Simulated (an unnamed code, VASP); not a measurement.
## One calculation of TiS, two programs

File INCAR:

```
  ALGO = Normal
  EDIFF = 1E-7
  ENCUT = 520
  GGA = PE
  ISIF = 2
  ISMEAR = -1
  LASPH = True
  LCHARG = False
  LREAL = False
  LWAVE = False
  NBANDS = 16
  NELM = 100
  PREC = Accurate
  SIGMA = 0.04
```

File KPOINTS:

```
k-points
0
Gamma
  5 5 5
```

Contents of POSCAR:

```
TiS
1.0
    3.2671707815      0.0000000000      0.0000000000
   -1.6335853908      2.8294528953      0.0000000000
    0.0000000000      0.0000000000      3.2170621100
Ti S
1 1
Direct
    0.6666666667      0.3333333333      0.0000000000
    0.0000000000      0.0000000000      0.5000000000
```

Contents of input.yaml:

```yaml
crystal:
  lattice:
    - [3.2671707815, 0.0, 0.0]
    - [-1.6335853908, 2.8294528953, 0.0]
    - [0.0, 0.0, 3.21706211]
  atoms:
    - { symbol: Ti, position: [0.6666666667, 0.3333333333, 0.0] }
    - { symbol: S, position: [0.0, 0.0, 0.5] }
kpoints:
  mp_grid: { grid: [5, 5, 5] }
scf:
  occupations: { method: fermi_dirac, width: 0.04 }
hamiltonian:
  xc: pbe
  pseudopotentials: { kind: all_electron, lapw: { basis_error: 0.002 } }
output:
  forces: true
  stress: true
  eigenvalues: true
```

The cell comes from a database or a generator and needn't be the stable form of this composition.

Alike in both runs: task single point; functional PBE; k mesh 5 × 5 × 5; occupations fermi-dirac, width 0.04 eV; no spin polarisation.

```csv
,VASP,unnamed code
version,VASP 6.6.1,unnamed code
potentials or method,"VASP PAW PBE potentials, release 64 (Ti_sv, S)","all-electron LAPW, scalar-relativistic"
plane-wave cutoff (eV),520,see its input
```

```tsv
	VASP	unnamed code	unnamed code less VASP
gap on the k mesh at the Fermi level (eV)	none	none	-
pressure (GPa)	0.4	0.4	-0.04
largest component of the traceless stress (GPa)	0.26	0.29	+0.036
```

A gap of «none» marks a metal or a gap that the smearing closes. The unnamed code ran all-electron here, so the differences hold the error of VASP's frozen core and of both bases.

Caveats: the k mesh is coarse (spacing up to 0.44 Å⁻¹), so the values aren't converged.

Run times:

|  | VASP | unnamed code |
| --- | --- | --- |
| wall time | not given | 5.7 s |
| run on | 1 core | 1 thread |
| processor | Intel Xeon 6975P-C (Granite Rapids) | Intel Xeon Platinum 8375C (Ice Lake) |
| launch command | `mpirun -np 1 vasp_std > vasp.out` | `dft run input.yaml --threads 1 --pin off --max-ram 2560MiB --backend cpu --events-out ev --progress --plain --runs-dir out` |

Each run was timed once on a host shared with other jobs, which can slow it. A time includes anything else that the run computed. The unnamed code was a development build. These times show the scale of the cost.
